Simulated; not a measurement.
# Point defect: Pb on a Si site in SiO2

Computed with DFT PBE, scalar-relativistic, plane waves, PAW. Run with 420 eV cutoff, 2×2×2 k-mesh, shifted by half a step, Gaussian smearing of 0.01 eV, collinear spin in charge +1, -1 alone.

Host crystal, relaxed:

```
Si O
1.0
     5.01843    0.00000    0.00000
    -2.50922    4.34609    0.00000
     0.00000    0.00000    5.50950
Si O
3 6
Direct
  0.00000 0.47642 0.33333
  0.52358 0.52358 0.00000
  0.47642 0.00000 0.66667
  0.15837 0.74396 0.53898
  0.58559 0.84163 0.87232
  0.25604 0.41441 0.20565
  0.41441 0.25604 0.79435
  0.84163 0.58559 0.12768
  0.74396 0.15837 0.46102
```

Supercell of 27 atoms, rows in host cell vectors: 0 1 -1; 1 0 -1; -1 -1 -1. Atoms relax at the host's cell from a start displaced at random by 0.05 Å near the defect, so other minima may exist. The cell is small, so energies carry finite-size errors of tenths of an eV. The host's Kohn–Sham gap is 5.68 eV. Atoms are taken from and returned to the elements' standard states. Charged cells are corrected for image charges with the computed static dielectric tensor (mean 4.6) and aligned with the host's potential at far atoms (alignment terms reach 0.80 eV). No band-filling term is added, and the Fermi level counts from the host's valence band top.

Spin-orbit coupling is left out, which matters for the bands and energies of heavy elements.

Defect: Pb on a Si site at (0.000, 0.476, 0.333) of the host cell.

(1) What is the formation energy of the neutral defect?

(2) Does the neutral defect carry a moment, and how do its surroundings relax?

(3) Charges +1, 0, -1 were computed. Which is stable where in the gap?

Results:

(1) 7.57 eV.

(2) The neutral run had no spin polarisation, so a moment wasn't tested. The nearest neighbours before are 4 O at 1.63 Å; after relaxation the atoms near the site are 1 O at 2.03 Å, 1 O at 2.04 Å, 2 O at 2.05 Å; the largest move is 0.59 Å.

(3) Among the charges computed the stable one is 0 at the valence band top, changing to -1 at 2.98 eV. In charge +1 the extra carrier would gain by moving to a band edge of the host, so it isn't bound in the gap. Levels between neighbouring charges: (+1/0) -0.30 eV, (0/-1) 2.98 eV.

Cost: 4 runs of about 30 core-minutes in all, on Arm Neoverse V1 (shared hosts).